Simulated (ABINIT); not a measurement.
## NbC (Niobocarbide) in ABINIT: the effect of functional

Crystal: NbC (Niobocarbide).

```
Nb C
1.0
     0.00000    2.23455    2.23455
     2.23455    0.00000    2.23455
     2.23455    2.23455    0.00000
Nb C
1 1
Direct
  0.00000 0.00000 0.00000
  0.50000 0.50000 0.50000
```

Alike in all runs:

* Program: ABINIT 10.8.3 (patched build)
* Task: equation of state
* Potentials or basis: JTH PAW PBE v2.0
* Cutoff: 626 eV
* k mesh: 10 × 10 × 10
* Occupations: fermi-dirac, width 0.05 eV
* Spin: no spin polarisation

```tsv
functional	V0 of scaled cells (Å³/atom)	B0 (GPa)
LDA	10.85	333
PBEsol	11.01	321
RPBE	11.40	288
BLYP	?	?
AM05	10.95	323
revPBE	11.37	292
PW91	11.28	300
WC	11.05	318
```

Q: What does the run with functional BLYP give?

A: V0 of scaled cells 11.68 Å³/atom; B0 272 GPa.

Caveats: pressures at fixed basis lie under the slope of the energies; the PAW data sets were made with another functional, which shifts forces and pressure a little.

Runs at the PBE level aren't shown here.

Cost: 8 timed runs behind this (inputs of 2 atoms) needed 78 s to 1.9 min of wall time each (median 98 s), on one thread of Arm Neoverse V2 or Intel Xeon 6975P-C (Granite Rapids). The hosts were shared, so the times are rough.
